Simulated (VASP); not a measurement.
ScRu3C:

```
Ru Sc C
1.0
     3.77018    0.00000    0.00000
     0.00000    3.77018    0.00000
     0.00000    0.00000    3.77018
Ru Sc C
3 1 1
Direct
  0.50000 0.50000 0.00000
  0.50000 0.00000 0.50000
  0.00000 0.50000 0.50000
  0.00000 0.00000 0.00000
  0.50000 0.50000 0.50000
```

The cell comes from a database or a generator and needn't be the stable form of this composition.

The cell isn't the ideal one: volume scaled by 0.8.

* Program: VASP 6.6.1
* Task: relaxation of cell and atoms
* Functional: r2SCAN
* Dispersion: D3(BJ)
* Potentials or basis: VASP PAW PBE potentials, release 64 (Ru_pv, Sc_sv, C)
* Cutoff: 600 eV
* k mesh: 7 × 7 × 7
* Occupations: fermi-dirac, width 0.02 eV
* Spin: no spin polarisation

At the start: pressure 87.4 GPa; volume 10.72 Å³/atom.

Where does the relaxation end?

Over 5 steps the energy falls by 570.5 meV/atom and the volume is 13.24 Å³/atom (+23.5 %); space group Pm-3m (No. 221, to 0.05 Å).

The path:
```
step  energy change (eV)  largest force (eV/Å)  pressure (GPa)  volume (Å³)
   1              0.0000                0.0000           87.40        53.59
   2             -1.2576                0.0000           59.78        56.34
   3             -2.7572                0.0000           11.74        63.53
   4             -2.8497                0.0000            1.86        65.73
   5             -2.8526                0.0000            0.12        66.18
```

Final structure:
```
Ru Sc C
1.0
     4.04481    0.00000    0.00000
     0.00000    4.04481    0.00000
     0.00000    0.00000    4.04481
Ru Sc C
3 1 1
Direct
  0.50000 0.50000 0.00000
  0.50000 0.00000 0.50000
  0.00000 0.50000 0.50000
  0.00000 0.00000 0.00000
  0.50000 0.50000 0.50000
```

Caveat: the PAW data sets were made with another functional, which shifts forces and pressure a little; pairwise dispersion overbinds metals, which lowers pressure and volume.

Run time: the r2SCAN+D3(BJ) cell relaxation behind this (5 atoms in its input) took 12 min of wall time on one MPI rank of Intel Xeon Platinum 8488C (Sapphire Rapids). The host was shared with other jobs.
